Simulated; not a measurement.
SnGeN2 from a database of computed structures, 8 atoms and 76 valence electrons in a cell of about 111 Å³, was run 7 times, each time on 4 threads of Arm Neoverse V2 (shared host).

```json
{"run": "relaxation, PBE", "k mesh": "6×6×6", "irreducible k": "46", "cutoff (eV)": "420", "plane waves": "2257", "bands": "46", "SCF iterations": "37", "wall time": "27 s", "peak host memory (GiB)": "0.54"}
{"run": "relaxation, r2SCAN", "k mesh": "6×6×6", "irreducible k": "46", "cutoff (eV)": "500", "plane waves": "2821", "bands": "46", "SCF iterations": "43", "wall time": "63 s", "peak host memory (GiB)": "0.78"}
{"run": "bands, PBE", "k mesh": "6×6×6", "irreducible k": "46", "cutoff (eV)": "420", "plane waves": "2169", "bands": "44", "SCF iterations": "8", "wall time": "14 s", "peak host memory (GiB)": "0.69"}
{"run": "single point, r2SCAN", "k mesh": "6×6×6", "irreducible k": "46", "cutoff (eV)": "500", "plane waves": "2821", "bands": "44", "SCF iterations": "8", "wall time": "15 s", "peak host memory (GiB)": "0.74"}
{"run": "single point, HSE06", "k mesh": "4×4×4", "irreducible k": "18", "cutoff (eV)": "420", "plane waves": "2169", "bands": "44", "SCF iterations": "20", "wall time": "2 min", "peak host memory (GiB)": "2.2"}
{"run": "single point, PBE+SOC", "k mesh": "6×6×6", "irreducible k": "46", "cutoff (eV)": "420", "plane waves": "2169", "bands": "88", "SCF iterations": "10", "wall time": "44 s", "peak host memory (GiB)": "1.6"}
{"run": "single point, PBE0", "k mesh": "4×4×4", "irreducible k": "18", "cutoff (eV)": "420", "plane waves": "2169", "bands": "44", "SCF iterations": "22", "wall time": "120 s", "peak host memory (GiB)": "2.2"}
```

The slowest run (single point, HSE06) took about 9 times as long as the quickest (bands, PBE).

Only the levels marked +SOC include spin-orbit coupling.
